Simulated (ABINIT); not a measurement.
Runs of ABINIT 10.8.3 (patched build) on NbC (Niobocarbide). It takes space group Fm-3m (No. 225, cubic). Conventional cell: a = 4.469 Å, b = 4.469 Å, c = 4.469 Å, α = 90.00°, β = 90.00°, γ = 90.00°. Around Nb (site symmetry m-3m) lie 6 C at 2.23 Å. Around C (site symmetry m-3m) lie 6 Nb at 2.23 Å. 

| level | V0 of scaled cells (Å³/atom) | B0 (GPa) |
| --- | --- | --- |
| BLYP | 11.68 | (a) |
| PW91 | 11.28 | 300 |
| PBEsol | 11.01 | 321 |
| LDA | 10.85 | (b) |
| revPBE | 11.37 | (c) |

Alike in all rows: task equation of state; potentials or basis JTH PAW PBE v2.0; no spin polarisation; cell as given; k mesh 10 × 10 × 10; cutoff (eV) 626; smearing fermi-dirac 0.05 eV.

Task: Estimate the missing entries.

Result: (a) 272; (b) 333; (c) 292.

Caveats: pressures at fixed basis lie under the slope of the energies; the PAW data sets were made with another functional, which shifts forces and pressure a little.

Timing: 5 timed runs behind this (inputs of 2 atoms) took 81 s to 1.9 min of wall time each (median 1.7 min), on one thread of Arm Neoverse V2. Of these: LDA equation of state, 81 s; PW91 equation of state, 1.9 min. This isn't a like-for-like benchmark. The hosts were shared with other jobs.
